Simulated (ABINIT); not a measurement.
SrMoO3:

```xyz
5
Lattice="4.0806 0.0000 0.0000 0.0000 4.0806 0.0000 0.0000 0.0000 4.0806" Properties=species:S:1:pos:R:3 pbc="T T T"
Mo    0.0000    0.0000    0.0000
Sr    2.0403    2.0403    2.0403
O     0.0000    0.0000    2.0403
O     0.0000    2.0403    0.0000
O     2.0403    0.0000    0.0000
```

The cell is a database's computed one.

Base run:

```yaml
Program: ABINIT 10.8.3 (patched build)
Functional: LDA
Potentials_or_basis: JTH PAW LDA v2.0
Cutoff: 626 eV
k_mesh: 7 × 7 × 7
Occupations: fermi-dirac, width 0.05 eV
Spin: no spin polarisation
```

Its results: band gap on the k mesh none (metal or under the smearing width); pressure -20.5 GPa.

Q: The run is repeated on the same cell with these changes: k mesh from 7 × 7 × 7 to 3 × 3 × 3. What comes out?

A: Band gap on the k mesh none (metal or under the smearing width); pressure -18.9 GPa.

Caveats: some runs use coarse meshes; so large a pressure means that the cell lies far from this level's equilibrium, or that cutoff or potentials fall short.

Wall time of the runs with 5 atoms in the input: LDA single point, 11 s; LDA band structure, 1.8 min. They ran on one thread of Arm Neoverse V1. Launch command: `abinit run.abi > log 2>&1`. The times give a sense of scale, and aren't a controlled comparison. The hosts were shared, so the times are rough.
